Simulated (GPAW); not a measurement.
Runs of GPAW 26.7.0 on FeSi2 (Linzhiite). Symmetry: P4/mmm, No. 123, tetragonal system. The conventional cell has a = 2.684 Å, b = 2.684 Å, c = 5.128 Å, α = 90.00°, β = 90.00°, γ = 90.00°. Fe (site symmetry 4/mmm) has 8 Si at 2.35 Å and 4 Fe at 2.68 Å as nearest neighbours. Si (site symmetry 4mm) is surrounded by 4 Fe at 2.35 Å and 5 Si at 2.36 to 2.68 Å. 

| task | level | k mesh | cutoff (eV) | maxiter | convergence | band path | band points | other keys | gap on the mesh (eV) | pressure (GPa) | moment (μB) | largest force (eV/Å) |
| --- | --- | --- | --- | --- | --- | --- | --- | --- | --- | --- | --- | --- |
| single point | PBE | 10 × 10 × 5 | 600 | 150 | - | - | - | - | none | 5.8 | 0.08 | 0.60 |
| single point | PBE | 8 × 8 × 4 | 500 | 120 | default | - | - | - | none | 5.3 | 0.06 | 0.63 |
| single point | PBE | 7 × 7 × 4 | 1200 | 50 | - | - | - | several, not listed | none | (c) | (b) | 0.59 |
| band structure | rSCAN | 7 × 7 × 4 | 600 | 150 | - | GXMGZRAZ,XR,MA | 60 | - | - | 0.9 | 0.20 | (a) |

Alike in all rows: potentials or basis GPAW PAW data sets (gpaw-data 1.2.1), pw; spin collinear, ferromagnetic start; cell as given; smearing fermi-dirac 0.05 eV.

**Question.** Fill in the values left out.

**Answer.** (a) 0.33; (b) 0.17; (c) 6.1.

Caveats: the moment fell far below its start of 4.5 μB, so a state of higher moment may lie lower in energy (some runs); the cutoff is short for stress and forces, so pressures can be off by a GPa or more (some runs); the moment fell far below its start of 4 μB, so a state of higher moment may lie lower in energy (some runs); the PAW data sets were made with another functional, which shifts forces and pressure a little (some runs).

A gap of «none» marks a metal or a gap under the smearing width.

Wall time of the runs with 3 atoms in the input: PBE single point (3 runs), 67 s to 1.8 min each; rSCAN band structure, 3.6 min. They ran on one thread of various Arm Neoverse and Intel Xeon processors. This isn't a like-for-like benchmark. The hosts were shared with other jobs.
